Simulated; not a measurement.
ZrO2 with fluorine replacing O: Gradients around a point defect

Defect: fluorine replacing O, cell charge +1, 24 atoms; a supercell of ZrO2 (fluorite type, Fm-3m) built from a COD entry (the entry's cell lengths or inner coordinates differ somewhat from later room-temperature determinations), with all atoms left at the host's positions.

Space group F-43m (No. 216); a = 10.1400 Å.

| site | Wyckoff | site symmetry | x | y | z |
| --- | --- | --- | --- | --- | --- |
| Zr1 | 16e | .3m | 0.3750 | 0.1250 | 0.3750 |
| Zr4 | 16e | .3m | 0.8750 | 0.8750 | 0.6250 |
| F | 4a | -43m | 0.5000 | 0.0000 | 0.5000 |
| O10 | 24g | 2.mm | 0.7500 | 0.0000 | 0.7500 |
| O16 | 4b | -43m | 0.0000 | 0.5000 | 0.0000 |
| O17 | 4d | -43m | 0.7500 | 0.7500 | 0.7500 |
| O18 | 24f | 2.mm | 0.0000 | 0.7500 | 0.0000 |
| O24 | 4c | -43m | 0.2500 | 0.2500 | 0.2500 |

One atom of each set is listed; the run and its k-mesh use a cell of 24 atoms with edges of 7.17, 7.17, 7.17 Å.

Level of theory: DFT, PBE, plane waves and PAW, scalar-relativistic, 420 eV cutoff, Γ-centred 3×3×3 k-points, Fermi–Dirac smearing 0.01 eV, cell charge +1.

C_Q = eQV_zz/h, which is 24.18 MHz for Q = 1 b and V_zz = 10²¹ V/m²; η = (V_xx − V_yy)/V_zz.

Moments used: Q(91Zr) = -176.0 mb; Q(17O) = -25.58 mb. A dash for C_Q marks nuclei without such a moment.

(1) List the sites by distance from the defect with their parameters.

## Answers

(1) The run is not spin-polarised.

| site | atoms alike | distance (Å) | V_zz (10²¹ V/m²) | η | C_Q (MHz) |
| --- | --- | --- | --- | --- | --- |
| F | 1 | 0.00 | 0.00 | – | – |
| Zr1 | 4 | 2.20 | 7.02 | 0.00 | -29.9 |
| O18 | 6 | 2.54 | 1.02 | 0.22 | -0.631 |
| O10 | 6 | 3.59 | -0.18 | 0.95 | 0.114 |
| Zr4 | 4 | 4.20 | -0.60 | 0.00 | 2.56 |
| O17 | 1 | 4.39 | 0.00 | – | 0 |
| O16 | 1 | 5.07 | 0.00 | – | 0 |

The nearest sites are listed, then the nearest (where missing) and the farthest of each element: 7 of 8 sites.

In the pure host every site is cubic and has no gradient, so all of these come from the defect and its images.

The impurity has 4 Zr at 2.20 Å.

The defect repeats with the cell of 24 atoms, so it feels its images. O10, Zr4, O17 and O16 lie about as near to a second image as to the first, so V_zz and η there (zeros too) aren't those beside a lone defect. This high-symmetry form of ZrO2 is unstable when cold, to shifts of the oxygen columns, towards the tetragonal form. The symmetry of the cell holds that distortion back, wholly or in part, and it would change the field gradients, the more the larger the distortion. A uniform background compensates the cell's charge. Without spin–orbit coupling (the program notes it for Zr) the gradients can shift by some per cent, and by up to a factor of two, as the program warns. The cell keeps the host's lattice, and with the defect in it the PBE pressure is 10 GPa (in a charged cell this depends on the convention for the mean potential). The neighbours have not yet relaxed around the defect (largest force 3.0 eV/Å), and relaxing can change the values around it severalfold. Where η is near 1 the sign of V_zz means little.

Timing: a run of the calculation behind this (24 atoms in its input) took 22 s on one thread of Arm Neoverse V1. Launch command: `dft run input.yaml --threads 1 --pin off --max-ram 2560MiB --backend cpu --events-out ev --progress --plain --runs-dir out`. The machine was shared, so the time is rough. The program was a development build.
